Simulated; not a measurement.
**An inverse problem**

Cell vectors (Å):

```
3.9130 0.0000 0.0000
0.0000 3.9130 0.0000
0.0000 0.0000 3.9130
```

```json
{"atom": "X", "a": "0.5000", "b": "0.5000", "c": "0.5000"}
{"atom": "Mg", "a": "0.0000", "b": "0.0000", "c": "0.0000"}
```

The calculation used PBEsol, all-electron LAPW, scalar-relativistic. k mesh 8×8×8, fine mesh 16×16×16, Fermi-Dirac smearing of 0.080 eV, lines of 0.2 eV, Drude damping 0.2 eV.

Independent-particle optical response of a crystal from Kohn-Sham bands on the fine mesh with a Drude term, no local fields or excitons; Cartesian axes as in the cell vectors.

| Property | Result |
| --- | --- |
| Fine mesh | 16, 16, 16 |
| Line width | 0.2 eV |
| Drude damping | 0.2 eV |
| Further gaussian width | 0.3 eV |

| photon energy (eV) | dielectric imag xx |
| --- | --- |
| 0.8 | 38.89 |
| 1.6 | 29.86 |
| 2.4 | 13.5 |
| 3.2 | 8.89 |
| 4 | 4.7 |
| 4.8 | 4.11 |
| 5.6 | 4.28 |
| 6.4 | 2.85 |
| 7.2 | 1.36 |
| 8 | 1.02 |
| 8.8 | 0.48 |
| 9.6 | 0.24 |
| 10.4 | 0.25 |
| 11.2 | 0.22 |
| 12 | 0.18 |
| 12.8 | 0.14 |
| 13.6 | 0.15 |
| 14.4 | 0.15 |
| 15.2 | 0.12 |
| 16 | 0.48 |
| 16.8 | 1.43 |
| 17.6 | 2.01 |
| 18.4 | 1.73 |
| 19.2 | 2.13 |
| 20 | 1.28 |

Q: All X atoms are one element. Which one was computed?

A: La; the crystal is LaMg (Pm-3m).

Keep in mind: these sums move with the mesh, by several per cent and more for small sheets; spectra summed at the mesh points alone.

Time and hardware: the PBEsol band structure behind this (2 atoms in its input) took 97 s of wall time on one thread of Arm Neoverse V2, with a peak memory of 0.38 GiB. Launch command: `dft run input.yaml --threads 1 --pin off --max-ram 3072MiB --backend cpu --events-out ev --progress --plain --runs-dir out`. The host was shared, and the program was a development build.
